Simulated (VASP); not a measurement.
The system is TbS.

```
CELL_PARAMETERS angstrom
0.00000 2.75800 2.75800
2.75800 0.00000 2.75800
2.75800 2.75800 0.00000
ATOMIC_POSITIONS crystal
Tb 0.00000 0.00000 0.00000
S 0.50000 0.50000 0.50000
```

```yaml
Program: VASP 6.6.1
Task: relaxation of cell and atoms
Functional: rSCAN
Potentials_or_basis: VASP PAW PBE potentials, release 64 (Tb, S)
Cutoff: 600 eV
k_mesh: 8 × 8 × 8
Occupations: gaussian, width 0.05 eV
Spin: collinear spin, ferromagnetic start
Starting_moments: "[6.0, 0.0] μB"
```

At the start: pressure 2.4 GPa; volume 20.98 Å³/atom.

**Question.** Where does the relaxation end?

**Answer.** Over 3 steps the energy falls by 3.9 meV/atom and the volume is 21.53 Å³/atom (+2.6 %); space group Fm-3m (No. 225, to 0.05 Å); moment 5.75 μB per cell.

Step by step:
```
step  energy change (eV)  largest force (eV/Å)  pressure (GPa)  volume (Å³)
   1              0.0000                0.0000            2.37        41.96
   2             -0.0040                0.0000           -1.56        43.87
   3             -0.0078                0.0000            0.04        43.06
```

Final structure:
```
CELL_PARAMETERS angstrom
0.00000 2.78196 2.78196
2.78196 0.00000 2.78196
2.78196 2.78196 0.00000
ATOMIC_POSITIONS crystal
Tb 0.00000 0.00000 0.00000
S 0.50000 0.50000 0.50000
```

Caveat: the magnetic or orbital state may not be the lowest; the PAW data sets were made with another functional, which shifts forces and pressure a little; without U or exact exchange the f levels are misplaced, which can close gaps and shift moments and volumes.

The rSCAN cell relaxation behind this (2 atoms in its input) took 20 min of wall time on one MPI rank of Intel Xeon Platinum 8259CL (Skylake/Cascade Lake). Launch command: `mpirun -np 1 vasp_std > vasp.out`. The host was shared with other jobs, which can slow a run.
